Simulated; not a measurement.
# WN2: a response run at many settings

The task, for WN2: vary one setting at a time.

Program: an electronic-structure code. Level of theory: DFT PBE+D3(BJ), scalar-relativistic, plane waves, PAW. These are calculated values, not measurements.

5 further runs of the same task are left out: 5 set aside as unsound or not needed.

## (1) The system as given

The structure is trigonal, space group R-3m (No. 166). Conventional cell: a = 3.006 Å, b = 3.006 Å, c = 14.221 Å, α = 90.00°, β = 90.00°, γ = 120.00°. W (site symmetry -3m) has 6 N at 2.02 Å as nearest neighbours. N (site symmetry 3m) has 3 W at 2.02 Å as nearest neighbours.

Coordinates:

```cif
data_structure
_symmetry_space_group_name_H-M 'P 1'
_symmetry_Int_Tables_number 1
_cell_length_a 5.0481
_cell_length_b 5.0481
_cell_length_c 5.0481
_cell_angle_alpha 34.643
_cell_angle_beta 34.643
_cell_angle_gamma 34.643
_cell_volume 37.09
loop_
_atom_site_label
_atom_site_type_symbol
_atom_site_fract_x
_atom_site_fract_y
_atom_site_fract_z
_atom_site_occupancy
W1 W 0.00000 0.00000 0.00000 1
N1 N 0.26017 0.26017 0.26017 1
N2 N 0.73983 0.73983 0.73983 1
```

This cell was relaxed beforehand with the same method: volume 12.36 Å³/atom, gap on the mesh 0.13 eV.

## (2) The reference run

Input file input.yaml:

```yaml
crystal:
  lattice:
    - [1.5029797171, 0.8677457442, 4.7404327664]
    - [-1.5029797171, 0.8677457442, 4.7404327664]
    - [0.0, -1.7354914885, 4.7404327664]
  atoms:
    - { symbol: W, position: [0.0, 0.0, 0.0] }
    - { symbol: "N", position: [0.2601650517, 0.2601650517, 0.2601650517] }
    - { symbol: "N", position: [0.7398349483, 0.7398349483, 0.7398349483] }
basis:
  ecutwfc: 420
kpoints:
  mp_grid: { grid: [12, 12, 12] }
hamiltonian:
  xc: pbe
  dispersion: d3bj
scf:
  occupations: { method: gaussian, width: 0.01 }
output:
  forces: true
  stress: true
  eigenvalues: true
elastic:
  mode: relaxed_ion
  stencil: two_point
```

This input was run earlier.

## (3) Changed: k mesh shifted by half a step

input.yaml, as its differences from that of step 2:

```diff
@@ -12,3 +12,3 @@
 kpoints:
-  mp_grid: { grid: [12, 12, 12] }
+  mp_grid: { grid: [12, 12, 12], shift: [0.5, 0.5, 0.5] }
 hamiltonian:
```

On the command line:

```
> dft run input.yaml --threads 1 --pin off --max-ram 3072MiB --backend cpu --events-out ev --progress --plain --runs-dir out
```

Log (excerpt; [...] marks lines left out):

```text
[...]
SCF converged after 9 iterations
Free energy (F): -11153.150155 eV
[...]
E sigma→0 (E₀):  -11153.150155 eV
Fermi energy:    11.460677 eV
[...]
--- Forces (eV/Å), atoms counted from 1 ---
  atom   1  W     -0.00000000     0.00000000    -0.00000000
  atom   2  N      0.00000000    -0.00000000     0.00000020
  atom   3  N      0.00000000     0.00000000    -0.00000020
[...]
--- Stress (GPa, compression-positive) ---
        0.002656       0.000000       0.000000
        0.000000       0.002656       0.000000
        0.000000       0.000000      -0.001524
  P = ⅓ Tr σ = 0.0013 GPa (0.013 kbar)
--- Band table (eV; the first three rows and the last of 182) ---
  k-point 0: bands = ["-63.8370", "-28.0299", "-27.8326", "-27.8326", "-5.1079", "-1.3422", "4.9914", "5.4098", "5.4098", "11.0496", "11.1204", "11.1204", "11.5275", "11.5275", "14.7512", "18.9785"]
[...]
--- Elastic constants: 3 strain directions × 2 members + reference (group order 12) ---
  dense FFT box of the reference and of every strained cell: 36×36×36
  strains applied: 11, 33, 23; error gains: componentwise 1.00 (the most a stress slope's error grows in a printed constant), spectral 1.41 (1 for all six strains in a standard setting)
[...]
  moduli (Voigt/Reuss/Hill, GPa): K = 139.49/45.71/92.60   G = 103.18/3.97/53.58   E = 134.75   ν = 0.257
  mechanically stable: yes (min eigenvalue of sym C = 1.64 GPa)
  strain η (Voigt 11):  stress-route row diagonal C_11 = 490.97 GPa, energy-path curvature d²(F+E_count+ΔE)/dδ²/Ω₀ = 491.03 GPa
         δ    σ_11 (GPa)             F (eV)   n_scf  n_hpsi   n_pw
    -2.000e-3      -0.9909      -11153.1499345       5  126873    736   relax 4 steps, max|allowed force component| 4.59e-6 eV/Å
     2.000e-3       0.9729      -11153.1499377       7  146975    738   relax 3 steps, max|allowed force component| 1.13e-6 eV/Å
  strain η (Voigt 33):  stress-route row diagonal C_33 = 49.20 GPa, energy-path curvature d²(F+E_count+ΔE)/dδ²/Ω₀ = 49.25 GPa
         δ    σ_33 (GPa)             F (eV)   n_scf  n_hpsi   n_pw
    -2.000e-3      -0.0985      -11153.1501619       7   57952    735   relax 3 steps, max|allowed force component| 2.07e-7 eV/Å
     2.000e-3       0.0983      -11153.1501345       7   57608    737   relax 3 steps, max|allowed force component| 2.40e-7 eV/Å
  strain η (Voigt 23):  stress-route row diagonal C_44 = 1.65 GPa, energy-path curvature d²(F+E_count+ΔE)/dδ²/Ω₀ = 1.69 GPa
         δ    σ_23 (GPa)             F (eV)   n_scf  n_hpsi   n_pw
    -2.000e-3      -0.0034      -11153.1501600       6  128745    737   relax 3 steps, max|allowed force component| 4.18e-5 eV/Å
     2.000e-3       0.0032      -11153.1501657       6  128285    737   relax 3 steps, max|allowed force component| 7.27e-7 eV/Å
```

Run time: 3.5 min. Hardware: 1 thread of Intel Xeon Platinum 8488C (Sapphire Rapids), shared host; peak memory 0.65 GiB.

## (4) The same with k mesh 6×6×6

input.yaml, as its differences from that of step 3:

```diff
@@ -12,3 +12,3 @@
 kpoints:
-  mp_grid: { grid: [12, 12, 12], shift: [0.5, 0.5, 0.5] }
+  mp_grid: { grid: [6, 6, 6] }
 hamiltonian:
```

On the command line:

```
> dft run input.yaml --threads 1 --pin off --max-ram 3072MiB --backend cpu --events-out ev --progress --plain --runs-dir out
```

Log (excerpt; [...] marks lines left out):

```text
Warning: RAYON_NUM_THREADS=1 ignored (pool sized by the plan → 1); use --threads N
[...]
Pseudopotentials: kind: paw
Pseudopotential: W, paw, valence charge 14, recommended cutoff 420 eV (normal), W.paw
Pseudopotential: N, paw, valence charge 5, recommended cutoff 420 eV (normal), N.paw
Functional definition: PBE
[...]
Crystal: 3 atoms, lattice volume = 37.095 Å³
Basis set: ecut = 420 eV, 693 PW (Γ), exchange–correlation on 72×72×72 points (8 copies of the dense FFT grid, shifted against one another)
Bands: 16, of which v1, the nominal top of the filled ones, is band 12 counted from 1 (11 counted from 0)
Symmetry: 12 space group operations
Space group: R-3m (ITA 166), of the structure as read, at distance tolerance 3.3e-5 Å
k-points: 32 of 216
[...]
SCF iter   1: F=—  HF=-11153.133239 eV  |F-HF|=—  |Δ(HF+E_count)|=         —  Δρ=1.09e-2  dr2=6.20e-2  ethr=1.77e-3  ⟨swp⟩=6.2  Hψ=2919  notcnv=0
[...]
     2.000e-3       0.6622      -11153.1210873       7   21049    737   relax 3 steps, max|allowed force component| 1.10e-6 eV/Å
  strain η (Voigt 33):  stress-route row diagonal C_33 = 47.74 GPa, energy-path curvature d²(F+E_count+ΔE)/dδ²/Ω₀ = 48.62 GPa
         δ    σ_33 (GPa)             F (eV)   n_scf  n_hpsi   n_pw
    -2.000e-3       0.0057      -11153.1211788       7   10019    736   relax 3 steps, max|allowed force component| 2.03e-7 eV/Å
     2.000e-3       0.1967      -11153.1210417       7    9940    737   relax 3 steps, max|allowed force component| 2.38e-7 eV/Å
  strain η (Voigt 23):  stress-route row diagonal C_44 = 0.67 GPa, energy-path curvature d²(F+E_count+ΔE)/dδ²/Ω₀ = 1.29 GPa
         δ    σ_23 (GPa)             F (eV)   n_scf  n_hpsi   n_pw
    -2.000e-3      -0.0014      -11153.1211721       6   18361    736   relax 3 steps, max|allowed force component| 4.33e-5 eV/Å
     2.000e-3       0.0012      -11153.1211684       6   18313    736   relax 3 steps, max|allowed force component| 6.91e-7 eV/Å
```

It took 39 s on 1 thread of Intel Xeon Platinum 8488C (Sapphire Rapids), shared host; peak memory 0.45 GiB.

## (5) What each setting did

The elastic coefficients (GPa), the largest shift from the reference and the CPU time:

| setting | C11 | C12 | C44 | C33 | C13 | C66 | largest shift (GPa) | CPU time |
| --- | --- | --- | --- | --- | --- | --- | --- | --- |
| reference settings | 490.9 | 78.3 | 1.5 | 49.1 | 16.8 | 206.3 | 0 | 3.8 min |
| k mesh shifted by half a step | 491.0 | 78.4 | 1.6 | 49.2 | 16.9 | 206.3 | 0.1 | 3.5 min |
| k mesh 6×6×6 | 499.8 | 77.1 | 0.7 | 47.7 | 16.3 | 211.4 | 9.0 | 39 s |

## (6) What came out

```
        quantity                   value
  settings tried                       2
without a result                       0
   largest shift  9.0 GPa (k mesh 6×6×6)
```

What this shows: Largest effect: k mesh 6×6×6 (9.0 GPa). Spin-orbit coupling is left out, which matters for the bands of W.
